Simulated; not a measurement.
This is a relaxation of cell and atoms with a PAW code on Nb2O5 (C2/m) from a database of computed structures; the level of theory is PBEsol. It starts from the PBE minimum.

input.yaml:
```yaml
crystal:
  lattice:
    - [6.4879291782, -1.9225506792, 0.010502903]
    - [6.4879291782, 1.9225506792, 0.010502903]
    - [-0.0522098735, 0.0, 4.026174242]
  atoms:
    - { symbol: Nb, position: [0.8538445712, 0.8538445712, 0.9327668396] }
    - { symbol: Nb, position: [0.1461554288, 0.1461554288, 0.0672331604] }
    - { symbol: O, position: [0.8522374308, 0.8522374308, 0.4910422894] }
    - { symbol: O, position: [0.1477625692, 0.1477625692, 0.5089577106] }
    - { symbol: O, position: [0.0, 0.0, 0.0] }
    - { symbol: O, position: [0.6846275393, 0.6846275393, 0.0038140391] }
    - { symbol: O, position: [0.3153724607, 0.3153724607, 0.9961859609] }
kpoints:
  mp_grid: { grid: [6, 6, 6] }
hamiltonian:
  xc: pbesol
scf:
  occupations: { method: fermi_dirac, width: 0.02 }
relax:
  f_tol: 0.005
  cell: {}
```

Run as `dft run input.yaml --threads 2 --pin off --max-ram 29491MiB --backend cpu --events-out ev --progress --plain --runs-dir out`. Wall time 39 s on 2 threads of AMD EPYC 7R13 Processor (Zen 3) (shared host); peak host memory 0.65 GiB.

The output, standing remarks left out:
```
Functional definition: PBEsol
Crystal: 7 atoms, lattice volume = 100.442 Å³
Basis set: ecut = 420 eV, 1977 PW (Γ)
Bands: 35, of which v1, the nominal top of the filled ones, is band 28 counted from 1 (27 counted from 0)
Symmetry: 4 space group operations
Space group: C2/m (ITA 12)
k-points: 68 of 216
SCF iter   1: HF=-11801.223109 eV  Δρ=1.75e-2  dr2=2.72e-1
SCF iter   2: HF=-11801.176610 eV  Δρ=6.87e-3  dr2=4.54e-2
SCF iter   3: HF=-11801.168599 eV  Δρ=1.77e-3  dr2=2.41e-3
SCF iter   4: HF=-11801.168794 eV  Δρ=8.63e-4  dr2=6.59e-4
SCF iter   5: HF=-11801.168734 eV  Δρ=2.39e-4  dr2=4.79e-5
SCF iter   6: HF=-11801.168545 eV  Δρ=1.04e-4  dr2=1.20e-5
SCF iter   7: HF=-11801.168545 eV  Δρ=4.57e-5  dr2=2.74e-6
SCF iter   8: HF=-11801.168545 eV  Δρ=1.73e-5  dr2=3.65e-7
SCF iter   9: HF=-11801.168546 eV  Δρ=5.00e-6  dr2=3.37e-8
SCF 1 converged in 9 iterations: F = -11801.168546 eV  dr2 = 3.37e-8
relax step 1: F+E_penalty+E_count = -11801.16854571 eV  max|allowed force component| = 9.365e-2 eV/Å  Δτ_max = 0.0000 Å  P = -4.705 GPa  Ω = 100.442 Å³
SCF 2 converged in 8 iterations: F = -11801.221827 eV  dr2 = 2.49e-7
relax step 2: F+E_penalty+E_count = -11801.22182671 eV  max|allowed force component| = 2.586e-1 eV/Å  Δτ_max = 0.0254 Å  P = +0.666 GPa  Ω = 97.388 Å³
SCF 3 converged in 6 iterations: F = -11801.222962 eV  dr2 = 1.03e-7
relax step 3: F+E_penalty+E_count = -11801.22296184 eV  max|allowed force component| = 1.678e-1 eV/Å  Δτ_max = 0.0059 Å  P = +0.144 GPa  Ω = 97.608 Å³
SCF 4 converged in 6 iterations: F = -11801.226834 eV  dr2 = 6.16e-7
relax step 4: F+E_penalty+E_count = -11801.22683385 eV  max|allowed force component| = 6.213e-2 eV/Å  Δτ_max = 0.0217 Å  P = -0.013 GPa  Ω = 97.349 Å³
SCF 5 converged in 6 iterations: F = -11801.226238 eV  dr2 = 1.59e-7
relax step 5: F+E_penalty+E_count = -11801.22623802 eV  max|allowed force component| = 8.534e-2 eV/Å  Δτ_max = 0.0106 Å  P = +0.121 GPa  Ω = 97.404 Å³  (rejected)
SCF 6 converged in 10 iterations: F = -11801.226869 eV  dr2 = 4.25e-11
relax step 6: F+E_penalty+E_count = -11801.22686879 eV  max|allowed force component| = 3.270e-3 eV/Å  Δτ_max = 0.0040 Å  P = +0.006 GPa  Ω = 97.403 Å³
SCF 7 converged in 8 iterations: F = -11801.216967 eV  dr2 = 1.99e-11
relax step 7: F+E_penalty+E_count = -11801.21696696 eV  max|allowed force component| = 4.173e-3 eV/Å  Δτ_max = 0.0000 Å  P = -0.184 GPa  Ω = 97.403 Å³  (SCF on a basis re-selected at this cell)
SCF 8 converged in 5 iterations: F = -11801.217460 eV  dr2 = 5.85e-8
relax step 8: F+E_penalty+E_count = -11801.21746032 eV  max|allowed force component| = 3.330e-3 eV/Å  Δτ_max = 0.0009 Å  P = -0.007 GPa  Ω = 97.296 Å³
SCF 9 converged in 7 iterations: F = -11801.217030 eV  dr2 = 3.86e-11
relax step 9: F+E_penalty+E_count = -11801.21703026 eV  max|allowed force component| = 3.365e-3 eV/Å  Δτ_max = 0.0000 Å  P = -0.011 GPa  Ω = 97.296 Å³  (SCF on a basis re-selected at this cell)
SCF converged after 7 iterations
Free energy (F): -11801.217030 eV
Fermi energy:    7.459911 eV
--- Forces (eV/Å), atoms counted from 1 ---
  atom   1  Nb    -0.00029      0.00000    -0.00337
  atom   2  Nb      0.00029      0.00000      0.00337
  atom   3  O       0.00027      0.00000      0.00280
  atom   4  O     -0.00027      0.00000    -0.00280
  atom   5  O       0.00000      0.00000      0.00000
  atom   6  O       0.00042      0.00000      0.00029
  atom   7  O     -0.00042      0.00000    -0.00029
--- Stress (GPa, compression-positive) ---
        0.003189       0.000000      -0.002493
        0.000000       0.003080       0.000000
       -0.002493       0.000000      -0.039698
  P = ⅓ Tr σ = -0.0111 GPa (-0.111 kbar)
--- Relaxed structure (7 steps of the walk, 6 accepted, 2 SCFs on fresh bases) ---
  F+E_penalty+E_count = -11801.21703026 eV   max|allowed force component| = 3.365e-3 eV/Å
  cell:  # Å, volume = 97.2957 Å³
    - [6.434090, -1.910185, 0.010355]
    - [6.434090, 1.910185, 0.010355]
    - [-0.051758, 0.000000, 3.958147]
  atoms:
    - { symbol: Nb, position: [0.853382, 0.853382, 0.937662] }
    - { symbol: Nb, position: [0.146618, 0.146618, 0.062338] }
    - { symbol: O, position: [0.851102, 0.851102, 0.486795] }
    - { symbol: O, position: [0.148898, 0.148898, 0.513205] }
    - { symbol: O, position: [0.000000, 0.000000, 0.000000] }
    - { symbol: O, position: [0.684831, 0.684831, 0.003739] }
    - { symbol: O, position: [0.315169, 0.315169, 0.996261] }
```

In 7 steps the volume changed by -3.1 %; between the first SCF and the last, each on a basis chosen for its cell, the energy fell by 6.9 meV an atom. At the end: the symmetry is C2/m (No. 12, monoclinic); a = 12.868 Å, b = 3.820 Å, c = 3.958 Å, β = 90.7° in the conventional setting, 13.90 Å³ an atom. Around Nb lie 6 O at 1.78–2.19 Å; around O lie 2 Nb at 1.78–2.17 Å; around O lie 2 Nb at 1.90 Å; around O lie 3 Nb at 1.99–2.19 Å.

The values are computed, spin-unpolarised, and not measurements.
